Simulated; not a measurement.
Debugging a comparison of functionals at one structure of GaAs, space group Pmm2 (unnamed code's Python interface).

`xc.py`
```python
"""One structure of GaAs under several functionals."""

import csv
import warnings

import dft
from ase import Atoms


def main() -> None:
    warnings.simplefilter("ignore", dft.DeckWarning)

    atoms = Atoms(
        ["Ga", "As"],
        scaled_positions=[
            (0.0, 0.5, 0.649387),
            (0.0, 0.0, 0.000613),
        ],
        cell=[
            (2.675063, 0.0, 0.0),
            (0.0, 5.269478, 0.0),
            (0.0, 0.0, 2.8221),
        ],
        pbc=True,
    )
    system = dft.Crystal.from_ase(atoms)

    setup = system.calculation()
    setup = setup.kpoints(8, 4, 8, center="gamma")
    setup = setup.scf(tolerance=1e-10)
    setup = setup.occupations("fixed").forces()
    setup = setup.stress()

    rows = []
    for value in ["lda", "pbesol", "rpbe", "pbe"]:
        r = setup.functional(value).run().report
        rows.append((value, r["free_energy_ev"] / len(r["lattice"]["sites"]), r["n_iterations"], sum(r["stress_gpa"][i][i] for i in range(3)) / 3, max(abs(f) for row in r["forces_ev_ang"] for f in row), r["n_kpoints"]))

    with open("xc.csv", "w", newline="") as handle:
        writer = csv.writer(handle)
        writer.writerow(["functional", "F/atom (eV)", "iterations", "P (GPa)", "max component (eV/A)", "k-points"])
        writer.writerows([round(v, 5) if isinstance(v, float) else v for v in row] for row in rows)
    print(open("xc.csv").read())


if __name__ == "__main__":
    main()
```

```console
$ python xc.py
RunWarning: iter 1: σ=0 fill of 14 bands saw a band overlap (occupied 13.6329 eV > unoccupied 7.8447 eV) — on an unconverged iterate often a transient of an unconverged empty band; one that stands at the close is told there (band_overlap_at_count); if the run fails to converge, the spectrum is likely genuinely metallic at σ=0 — use a smearing of finite width or the tetrahedron method (which not every kind of run takes: see the entry of scf.occupations.method in the input reference), with at least one empty band (raise scf.n_extra_bands, or leave it out; where the count is already the smallest k-point's plane-wave count, raise basis.ecutwfc first)
RunWarning: the bands overlap at the fill by count (14 filled at each k-point of a channel): the highest filled level, 13.918283 eV at k-index 0, stands 6.0973 eV over the lowest empty one, 7.820942 eV at k-index 4, so that a fill of the lowest levels lies lower and no gap is reported. A metal, or a carrier in a host's bands, wants a smearing of finite width or the tetrahedron method (`scf.occupations.method`). A defect's level that its images broaden is meant whole, and this fill is then the right one; a shifted mesh or single k-points narrow the overlap
Traceback (most recent call last):
  File "xc.py", line 47, in <module>
    main()
    ~~~~^^
  File "xc.py", line 36, in main
    r = setup.functional(value).run().report
        ~~~~~~~~~~~~~~~~~~~~~~~~~~~^^
  ...
dft.NonConvergedError: did not converge after 100 iterations: dr2 = 8.34e-5 (threshold 1.00e-10), under the density mixer `msr1`, which `scf.mixing.algorithm: auto` chose by the deck's other keys (type `scf.mixing.algorithm: msr1` to keep it); at k-index 59, counted from 0 in this SCF's own list of k-points, the highest band that the last eigensolve's fill by count filled, 8.784651 eV, and the lowest that it left empty, 8.784664 eV, lay 1.217e-5 eV apart, the closest at any k-point: where those lie closer than the levels still move from one iteration to the next, and no symmetry of the run holds them equal, such a fill need not settle, and opposed starting moments at zero total moment, or else a narrow smearing, may settle it (`scf.occupations.method`, Limitations, in the input reference); raise `scf.max_iter`, which need not help a stalled SCF, or adjust the mixing (`scf.mixing`) or, under a smearing, its width (`scf.occupations.width`, in either direction: another width is another result); this SCF holds its density and magnetisation to the symmetry operations that it keeps, and cannot end on a state that breaks one of them: if the state sought breaks one, re-run with [...]
```
(Warnings from the package without file and line, shortened, repeats left out; library frames cut from the traceback.)

Why does it end like this?

The fault: fixed occupations, though the bands overlap at this level of theory. Mended:

```diff
--- before
+++ after
@@ -30,3 +30,3 @@
     setup = setup.scf(tolerance=1e-10)
-    setup = setup.occupations("fixed").forces()
+    setup = setup.occupations("fermi_dirac", width=0.1).forces()
     setup = setup.stress()
```

The mended script runs so:

```console
$ python xc.py
functional,F/atom (eV),iterations,P (GPa),max component (eV/A),k-points
lda,-4240.21293,10,-5.60951,0.07465,75
pbesol,-4278.02245,9,-3.97875,0.05194,75
rpbe,-4325.18014,9,1.2596,0.02903,75
pbe,-4319.48114,10,-0.46355,0.03925,75
```

Notes:
- For a metal this k-point mesh is coarse: on a finer one energies can move by several to tens of meV an atom and pressures by half a GPa or more, differences at one mesh by less.
- Pressure is positive in compression.
- This cell is a computed structure, which may not be the phase found in nature.
- Total energies of different functionals can't be compared; pressures, moments and gaps at this one structure can.
- Run time: 19 s on 1 thread of Arm Neoverse V2, with other jobs on the host, peak memory 0.43 GiB.
